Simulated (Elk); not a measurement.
**BeSe under changes of volume**

One of the cells (16.290 Å³/atom); the others are scaled copies at fixed shape and fractional positions:

```
Se Be
1.0
     0.00000    2.53500    2.53500
     2.53500    0.00000    2.53500
     2.53500    2.53500    0.00000
Se Be
1 1
Direct
  0.75000 0.75000 0.75000
  0.00000 0.00000 0.00000
```

```yaml
Program: Elk 11.2.3 (patched build)
Functional: LDA
Potentials_or_basis: APW+lo converged
rgkmax: 10
k_mesh: 9 × 9 × 9
Occupations: fermi-dirac, width 0.05 eV
Spin: no spin polarisation
```

```csv
volume (Å³/atom),energy over the lowest point (meV/atom),gap on the mesh (eV)
15.313,21.23,2.33
15.639,?,?
15.965,3.07,2.43
16.290,0.00,2.47
16.616,0.44,2.51
16.942,4.08,2.55
17.268,10.60,2.59
```

Task: What does the run at 15.639 Å³/atom give?

Result: Energy over the lowest point 10.01 meV/atom; gap on the mesh 2.38 eV.

Worked out: A Birch-Murnaghan fit of order 3 (a polynomial in V^(-2/3)) to the other rows has its minimum at 16.41 Å³/atom with B0 = V·E''(V) = 84 GPa and B' = 3.9. It gives 10.01 meV/atom at 15.639 Å³/atom, against the run's 10.01. A straight line through the other rows of the gap, of slope 2.14 eV per unit of ln V, gives 2.38 eV, against the run's 2.38.

Energies are extrapolated to zero smearing.

Caveats: an odd mesh through Γ misses points on the zone boundary, where band edges often lie; some core charge leaks from the spheres. Spin-orbit coupling on Se is left out.

Run times: 7 timed runs behind this (LDA equation of state; inputs of 2 atoms) took 2.2 to 2.8 min of wall time each (median 2.5 min), on 4 threads of Intel Xeon at 2.5 GHz (Skylake/Cascade Lake). Launch command: `OMP_NUM_THREADS=4 elk`. The hosts were shared, so the times are rough.
